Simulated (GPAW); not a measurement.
# Au (Fm-3m) in GPAW: notebook, part 2 of 2

GPAW 26.7.0. The steps go on from the part before.

### Step 3. Equation of state, PBE

Input file run.py:

```python
from ase.eos import EquationOfState
from ase.io import Trajectory, read
from ase.units import GPa
from gpaw import GPAW, PW, setup_paths

setup_paths.insert(0, '.')

atoms = read('POSCAR')

traj = Trajectory('eos.traj', 'w')
volumes, energies = [], []
for x in [0.94, 0.96, 0.98, 1.0, 1.02, 1.04, 1.06]:
    a = atoms.copy()
    a.set_cell(atoms.cell * x**(1 / 3), scale_atoms=True)
    calc = GPAW(mode=PW(600),
                xc='PBE',
                kpts={'size': (11, 11, 11), 'gamma': True},
                occupations={'name': 'fermi-dirac', 'width': 0.05},
                setups={'Au': 'jth'},
                nbands=-9,
                convergence={'density': 1e-05, 'energy': 1e-05},
                maxiter=150,
                txt=f'eos-{x:.2f}.txt')
    a.calc = calc
    energies.append(a.get_potential_energy(force_consistent=True))
    volumes.append(a.get_volume())
    p = -a.get_stress()[:3].mean() / GPa
    calc.write(f'eos-{x:.2f}.gpw')
    traj.write(a)
    print(f'{x:.2f} {volumes[-1]:10.4f} A^3 {energies[-1]:14.6f} eV {p:9.3f} GPa', flush=True)

v0, e0, B = EquationOfState(volumes, energies, eos='birchmurnaghan').fit()
print(f'V0 = {v0:.4f} A^3, E0 = {e0:.6f} eV, B0 = {B / GPa:.2f} GPa')
```

Input file POSCAR:

```
Au
1.0
    0.0000000000      2.0350000000      2.0350000000
    2.0350000000      0.0000000000      2.0350000000
    2.0350000000      2.0350000000      0.0000000000
Au
1
Direct
    0.0000000000      0.0000000000      0.0000000000
```

Potentials or basis: JTH PAW 2.0, PBE, pw.

Run with:

```
> OMP_NUM_THREADS=1 python run.py
```

Output:

```text
__  _  _
 | _ |_)|_||  |
 |__||  | ||/\| - 26.7.0

Input parameters:
  mode=PW(ecut=600.0),
  convergence={'density': 1e-05, 'energy': 1e-05},
  kpts=MonkhorstPack(size=(11, 11, 11), gamma=True),
  maxiter=150,
  nbands=-9,
  occupations=Occupations(name='fermi-dirac', width=0.05),
  setups={'Au': 'jth'},
  xc=XC(name='PBE')

Diagonalizing LCAO Hamiltonian
Converting LCAO to pw mode

       Au

Atoms  # Å, Bohr magnetons
|   | symbol |        x |        y |        z |    initial magnetic moments |
|---|--------|----------|----------|----------|-----------------------------|
| 0 |     Au | 0.000000 | 0.000000 | 0.000000 | ( 0.0000,  0.0000,  0.0000) |

Unit cell  # Å
| periodic |        x |        y |        z |  lengths |    angles |
|----------|----------|----------|----------|----------|-----------|
|      yes | 0.000000 | 1.993458 | 1.993458 | 2.819175 | 60.000000 |
|      yes | 1.993458 | 0.000000 | 1.993458 | 2.819175 | 60.000000 |
|      yes | 1.993458 | 1.993458 | 0.000000 | 2.819175 | 60.000000 |

Number of symmetries: 48
Symmetry operations  # r_c * U_cc + t_c -> r_c
|    | kind |            matrix            |
|----|------|------------------------------|
|  0 |  σ   |  1, 0, 0,  1, 0,-1,  1,-1, 0 |
|  1 |  C2  |  1, 0, 0,  1,-1, 0,  1, 0,-1 |
|  2 |  E   |  1, 0, 0,  0, 1, 0,  0, 0, 1 |
|  3 |  σ   |  1, 0, 0,  0, 0, 1,  0, 1, 0 |
|  4 |  C4  |  1, 0,-1,  1, 0, 0,  1,-1, 0 |
|  5 |  S6  |  1, 0,-1,  1,-1, 0,  1, 0, 0 |
|  6 |  σ   |  1, 0,-1,  0, 1,-1,  0, 0,-1 |
|  7 |  C3  |  1, 0,-1,  0, 0,-1,  0, 1,-1 |
|  8 |  S6  |  1,-1, 0,  1, 0, 0,  1, 0,-1 |
|  9 |  C4  |  1,-1, 0,  1, 0,-1,  1, 0, 0 |
| 10 |  C3  |  1,-1, 0,  0,-1, 1,  0,-1, 0 |
| 11 |  σ   |  1,-1, 0,  0,-1, 0,  0,-1, 1 |
| 12 |  σ   |  0, 1, 0,  1, 0, 0,  0, 0, 1 |
| 13 |  C4  |  0, 1, 0,  0, 1,-1, -1, 1, 0 |
| 14 |  C3  |  0, 1, 0,  0, 0, 1,  1, 0, 0 |
| 15 |  S6  |  0, 1, 0, -1, 1, 0,  0, 1,-1 |
| 16 |  C2  |  0, 1,-1,  1, 0,-1,  0, 0,-1 |
| 17 |  σ   |  0, 1,-1,  0, 1, 0, -1, 1, 0 |
| 18 |  S4  |  0, 1,-1,  0, 0,-1,  1, 0,-1 |
| 19 |  C4  |  0, 1,-1, -1, 1, 0,  0, 1, 0 |
| 20 |  C3  |  0, 0, 1,  1, 0, 0,  0, 1, 0 |
| 21 |  σ   |  0, 0, 1,  0, 1, 0,  1, 0, 0 |
| 22 |  S6  |  0, 0, 1,  0,-1, 1, -1, 0, 1 |
| 23 |  C4  |  0, 0, 1, -1, 0, 1,  0,-1, 1 |
| 24 |  S4  |  0, 0,-1,  1, 0,-1,  0, 1,-1 |
| 25 |  C3  |  0, 0,-1,  0, 1,-1,  1, 0,-1 |
| 26 |  C2  |  0, 0,-1,  0,-1, 0, -1, 0, 0 |
| 27 |  S6  |  0, 0,-1, -1, 0, 0,  0,-1, 0 |
| 28 |  S4  |  0,-1, 1,  1,-1, 0,  0,-1, 0 |
| 29 |  C4  |  0,-1, 1,  0, 0, 1, -1, 0, 1 |
| 30 |  C2  |  0,-1, 1,  0,-1, 0,  1,-1, 0 |
[... 74 lines left out ...]
      lmax: 2
    cutoffs:
      filter: 1.33  # [Å]
      core: 2.85  # [Å]
    projectors
    | kind |    occ | energy [eV] | rcut [Å] |
    |------|--------|-------------|----------|
    |   6s |  1.000 |      -5.762 |    1.328 |
    |    s |        |      37.416 |    1.328 |
    |   6p |  0.000 |      -0.770 |    1.328 |
    |    p |        |      61.226 |    1.328 |
    |   5d | 10.000 |      -6.877 |    1.328 |
    |    d |        |      13.606 |    1.328 |

    Using partial waves for Au as LCAO basis

Reference energy: -517339.356871  # eV

eigensolver:
  PPCG
  Converge bands: occupied
  niter=2

density mixing:
  MSR1-Mixer
  Pratt-step length: 0.05
  Maximum mixing coefficient: 0.75
  Old densities: 10
  SVD Regularization: 0.005
  Good broyden scale: 1.0
  Trust region scale: 1.0
  Backstep threshold: 4.0
  History deletion threshold: 6.0
  Fourier metric: weight=20.0, sigma=0.015

occupation numbers:
  Fermi-Dirac:
    width: 0.0500  # eV

poisson solver:
  ecut: 4800.0  # eV

xc functional:
  name: PBE with 2 nearest neighbor stencil

convergence criteria:
- Maximum integral of absolute [dens]ity change: 1e-05 electrons / valence electron
- Maximum [total energy] change in last 3 cyles: 1e-05 eV / valence electron
- Maximum integral of absolute [eigenst]ate change: 4e-08 eV^2 / valence electron
maximum number of iterations: 150

SCF iterations
|iter     | |      energy | eigst |  dens |
|---------|-|-------------|-------|-------|
|iter:   1| |   -2.954937 | +0.13 |       |
|iter:   2| |   -3.042491 | -0.94 | -1.15 |
|iter:   3| |   -3.005793 | -0.77 | -1.17 |
|iter:   4| |   -2.843434 | -1.45 | -1.35 |
|iter:   5| |   -2.837963 | -3.26 | -2.01 |
|iter:   6| |   -2.838060 | -3.80 | -3.08 |
|iter:   7| |   -2.838084 | -5.08 | -3.07 |
|iter:   8| |   -2.838078c| -5.66 | -3.65 |
|iter:   9| |   -2.838078c| -6.97 | -4.70 |
|iter:  10| |   -2.838078c| -7.47c| -5.28c|

Converged in 10 steps
Energy contributions relative to reference atoms: (reference = -517339.356871)

Energy contributions:
  Kinetic:           1.435488
  Coulomb:          -1.256782
  Zero:              0.047243
  External:          0.000000
  Xc:               -3.062900
  Entropy:          -0.002255
  Spinorbit:         0.000000
  ----------------------------
  Free energy:      -2.839206
  Extrapolated:     -2.838078

dipole moment: (-15.616523, -15.616523, -15.616523)  # |e|*Ang

Fermi level: 9.673
Eigenvalues  # (at kpt = [0.000, 0.000, 0.000])
| band index |      eig [eV] | occ [0-2] |
|------------|---------------|-----------|
|          0 |        -0.972 |     2.000 |
|          1 |         4.589 |     2.000 |
|          2 |         4.589 |     2.000 |
|          3 |         4.589 |     2.000 |
|          4 |         6.307 |     2.000 |
|          5 |         6.307 |     2.000 |
|          6 |        24.865 |     0.000 |
|          7 |        29.195 |     0.000 |
|          8 |        29.195 |     0.000 |
|          9 |        29.195 |     0.000 |
|         10 |        33.761 |     0.000 |
|         11 |        38.800 |     0.000 |
|         12 |        38.866 |     0.000 |
|         13 |        41.257 |     0.000 |

No gap
No difference between direct/indirect transitions

Stress tensor  # eV/Ang^3
|         x |         y |         z |
|-----------|-----------|-----------|
| -0.158392 | -0.000000 | -0.000000 |
| -0.000000 | -0.158392 |  0.000000 |
| -0.000000 |  0.000000 | -0.158392 |

# Writing to eos-0.94.gpw (mode='')
```

eos-0.98.txt:

```text
SCF iterations
|iter     | |      energy | eigst |  dens |
|---------|-|-------------|-------|-------|
|iter:   1| |   -3.054726 | +0.08 |       |
|iter:   2| |   -3.126682 | -0.99 | -1.14 |
|iter:   3| |   -3.057437 | -0.79 | -1.16 |
|iter:   4| |   -2.927295 | -1.57 | -1.40 |
|iter:   5| |   -2.922362 | -3.20 | -2.03 |
[... 37 lines left out ...]
|         10 |        32.758 |     0.000 |
|         11 |        37.339 |     0.000 |
|         12 |        39.394 |     0.000 |
|         13 |        39.591 |     0.000 |

No gap
No difference between direct/indirect transitions

Stress tensor  # eV/Ang^3
|         x |         y |         z |
|-----------|-----------|-----------|
| -0.093056 | -0.000000 |  0.000000 |
| -0.000000 | -0.093056 |  0.000000 |
|  0.000000 |  0.000000 | -0.093056 |

# Writing to eos-0.98.gpw (mode='')
```

Results:

```
Equilibrium volume : 17.93 Å³/atom (rough: see the caveat)
Bulk modulus       : 143 GPa (rough)
```

Energy against volume, from the lowest point:
```csv
volume (Å³/atom),energy (meV/atom)
15.843,144.12
16.181,96.54
16.518,60.03
16.855,33.20
17.192,14.93
17.529,4.17
17.866,0.00
```

Caveat: the minimum lies near or beyond the end of the volumes run; the program truncates these outside data sets. Spin-orbit coupling is left out, which matters for the levels of Au.
